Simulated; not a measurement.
**Trial structures of YPO4**

YPO4 was placed in 8 structures, taken from a database of computed structures, borrowed from other compounds or built from prototypes, and relaxed with PBEsol and then r2SCAN+rVV10 in a plane-wave code, symmetry kept. Energies are static, from a final single point; gaps are the least over its mesh and special points. Computed values for non-magnetic cells; some structures come from databases, others from prototypes and may be hypothetical.

| start | ends in | volume (Å³/atom) | energy, r2SCAN+rVV10 (meV/atom) | gap, r2SCAN+rVV10 (eV) | shaken (PBEsol) |
| --- | --- | --- | --- | --- | --- |
| CaPbI4 type (No. 12) | C2/m | 9.66 | 807 | 1.86 | falls 504 meV |
| database cell I4_1/amd (12 atoms) | I4_1/amd | 11.86 | 0 | 6.60 | not tested |
| NaHoF4 type (No. 123) | P4/mmm | 10.26 | 1695 | metal | falls 1324 meV |
| WOF4 type (No. 79) | I4 | 14.90 | 1235 | 0.55 | falls 938 meV |
| BaSrI4 type (No. 166) | R-3m | 9.83 | 1205 | 0.22 | falls 987 meV |
| VBO4 type (No. 82) | F-43m | 24.79 | 326 | 5.11 | returns (6 atoms) |
| AlSbO4 type (No. 65) | Cmmm | 10.75 | 781 | 1.45 | falls 520 meV |
| InPS4 type (No. 82) | F-43m | 24.79 | 326 | 5.11 | returns (6 atoms) |

Energies count from the lowest cell; the last column tells what a randomly displaced small cell does when relaxed without symmetry, which tests only the distortions that fit it.

Of the symmetric cells the lowest is the one started from database cell I4_1/amd (12 atoms), which ends in I4_1/amd (No. 141), 326 meV an atom below the next (VBO4 type (No. 82)). Other structures, not tried here, could lie lower.

The start from InPS4 type (No. 82) relaxes into the same structure as VBO4 type (No. 82). The falls are PBEsol's, in meV an atom on the shaken cell's own mesh; a cell that falls isn't a minimum, and its place in the table may change once it distorts.

The cells in order of energy (the first three):
- database cell I4_1/amd (12 atoms): I4_1/amd, 11.86 Å³ an atom. Around Y lie 8 O at 2.30–2.38 Å; around P lie 4 O at 1.54 Å; around O lie 1 P at 1.54 Å and 2 Y at 2.30–2.38 Å.
- VBO4 type (No. 82): F-43m, 24.79 Å³ an atom. Around Y lie 4 O at 2.11 Å; around P lie 4 O at 1.53 Å; around O lie 1 P at 1.53 Å and 1 Y at 2.11 Å.
- AlSbO4 type (No. 65): Cmmm, 10.75 Å³ an atom. Around Y lie 6 O at 2.18–2.27 Å; around P lie 6 O at 1.61–1.86 Å; around O lie 1 P at 1.61 Å and 2 Y at 2.18 Å; around O lie 2 P at 1.86 Å and 1 Y at 2.27 Å.

The lowest symmetric cell:
```
Y P O
1.0
    -3.43810    3.43810    3.01002
     3.43810   -3.43810    3.01002
     3.43810    3.43810   -3.01002
Y P O
2 2 8
Cartesian
  0.0000 0.0000 0.0000
  0.0000 3.4381 1.5050
  3.4381 0.0000 1.5050
  0.0000 0.0000 3.0100
  3.4381 2.2327 -0.9590
  4.6435 0.0000 0.5460
  2.2327 0.0000 0.5460
  0.0000 1.2054 2.0510
  2.2327 3.4381 0.9590
  3.4381 1.2054 2.4640
  3.4381 -1.2054 2.4640
  1.2054 0.0000 3.9690
```

Wall time of the runs with 6 to 12 atoms in the input: r2SCAN+rVV10 single point (8 runs), 9.8 to 59 s each; r2SCAN+rVV10 relaxation (8 runs), 25 s to 2.7 min each; PBEsol relaxation (15 runs), 11 s to 11 min each. They ran on 2 to 4 threads of various AMD EPYC and Arm Neoverse processors. Launch command of the longest: `dft run input.yaml --threads 2 --pin off --max-ram 2211MiB --backend cpu --events-out ev --progress --plain --runs-dir out`. The times give a sense of scale, and aren't a controlled comparison. The hosts were shared, so the times are rough. The program was a development build.
